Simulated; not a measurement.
## HfPt: the change of pressure with volume scale

All results are calculated. Periodic Kohn-Sham DFT of a crystal at fixed atoms, scaled to volume_scale times the given cell; pressure positive in compression, energy less spherical unpolarised free atoms, largest_vzz the field gradient of largest size among the nuclei.

The cell before it is scaled or strained (space group Pm-3m, No. 221):
```
cell vectors (Å)
   3.2300     0.0000     0.0000
   0.0000     3.2300     0.0000
   0.0000     0.0000     3.2300
atoms (fractions of the cell vectors)
Hf  0.00000  0.00000  0.00000
Pt  0.50000  0.50000  0.50000
```

Settings of every row: method frozen-core PAW; functional PBEsol; relativity scalar; k mesh 11x11x11; filling fermi-dirac; smearing width 0.03 eV; wave cutoff 420 eV; paw set soft_2.

Atom start moment: 0 on all atoms.

Limits: PAW files made with PBE; no spin-orbit coupling on heavy atoms.

| row | volume scale | V (Å³/atom) | pressure (GPa) |
| --- | --- | --- | --- |
| 1 | 0.94 | 15.838 | 30.232 |
| 2 | 0.96 | 16.175 | 23.85 |
| 3 | 0.98 | 16.512 | 18.166 |
| 4 | 0.99 | 16.681 | 15.552 |
| 5 | 1 | 16.849 | ? |
| 6 | 1.01 | 17.018 | 10.709 |
| 7 | 1.02 | 17.186 | 8.457 |
| 8 | 1.04 | 17.523 | 4.245 |
| 9 | 1.06 | 17.86 | 0.389 |

Question: what pressure should row 5 give?

Worked fit of pressure. Take u = (V_r/V)^(2/3) − 1 with V_r = 16.849 Å³ an atom, which is twice the finite (Eulerian) strain; such expansions in the strain, on which the Birch-Murnaghan equation of state is built, carry the rest volume and the bulk modulus. The shown rows have u = 0.04212, 0.02759, 0.01356, 0.0067, -0.00663, -0.01312, -0.02581, -0.0381. Least squares give pressure = 13.0712 + 363.094 × u + 914.62 × u² + 3248 × u³ GPa; a parabola predicts inner rows, each left out in turn, worse (root mean square 0.054 against 0.0084 GPa). The rows lie off it by 0.002, -0.003, -0.005, 0.006, 0.006, -0.001, -0.008, 0.004 (root mean square 0.0049 GPa). The withheld row has u = 0, so the fit gives 13.0712 + 363.094 × (0) + 914.62 × (0)² + 3248 × (0)³ = 13.071 GPa.

The calculation gave 13.071 GPa. The fit meets it to the printed digit.

Run times: 9 timed runs behind this (inputs of 2 atoms) took 3.3 to 13 s of wall time each (median 3.4 s), on one thread of Intel Xeon 6975P-C (Granite Rapids). Launch command: `dft run input.yaml --threads 1 --pin off --max-ram 3072MiB --backend cpu --events-out ev --progress --plain --runs-dir out`. The hosts were shared with other jobs. The program was a development build.
